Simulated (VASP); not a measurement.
Runs of VASP 6.6.1 on Al15CoN16 (a cell with a defect). The cell holds a defect, 32 atoms: a = 6.220 Å, b = 6.220 Å, c = 9.960 Å, α = 90.00°, β = 90.00°, γ = 120.00°. 

| task | level | U | fixed moment (μB) | cell | k mesh | grid for exact exchange (PRECFOCK) | screening parameter | mesh quality | moment (μB) | largest force (eV/Å) |
| --- | --- | --- | --- | --- | --- | --- | --- | --- | --- | --- |
| single point | PBEsol+U | Co d U = 4 eV | - | as given | 3 × 3 × 2 | - | - | not flagged | 4.00 | (b) |
| single point | PBEsol+U | Co d U = 4 eV | 2 | as given | 3 × 3 × 2 | - | - | coarse | 2.00 | 0.41 |
| single point | PBEsol | - | 4 | as given | 3 × 3 × 2 | - | - | coarse | 4.00 | 0.24 |
| single point | HSE06 | - | 4 | as given | 2 × 2 × 2 | Fast | 0.2 1/A | coarse | 4.00 | (a) |
| relaxation of the atoms | PBEsol+U | Co d U = 4 eV | 4 | atoms relaxed from: atoms moved at random, drawn with an rms of 0.05 Å | 3 × 3 × 2 | - | - | coarse | 4.00 | 0.02 |
| single point | PBEsol+U | Co d U = 4 eV | 4 | as given | 4 × 4 × 2 | - | - | not flagged | 4.00 | 0.02 |
| single point | PBEsol+U | Co d U = 6 eV | 4 | as given | 3 × 3 × 2 | - | - | coarse | 4.00 | 0.08 |

Alike in all rows: potentials or basis VASP PAW PBE potentials, release 64 (Co, Al, N); spin collinear, ferromagnetic start; cutoff (eV) 450; smearing gaussian 0.03 eV.

Question: Fill in the values left out.

Answer: (a) 0.33; (b) 0.03.

Caveats: some runs use coarse meshes; the PAW data sets were made with another functional, which shifts forces and pressure a little; the total moment is fixed, so each spin has its own Fermi level (some runs).

Wall-clock times with 32 atoms in the input: PBEsol+U single point (4 runs), 4.9 to 6.3 min each; PBEsol single point, 7.7 min; HSE06 single point, 11 min; PBEsol+U relaxation, 25 min. They ran on 4 MPI ranks of Intel Xeon 6975P-C (Granite Rapids). Launch command: `mpirun -np 4 vasp_std > vasp.out`. The times give a sense of scale, and aren't a controlled comparison. The hosts were shared with other jobs.
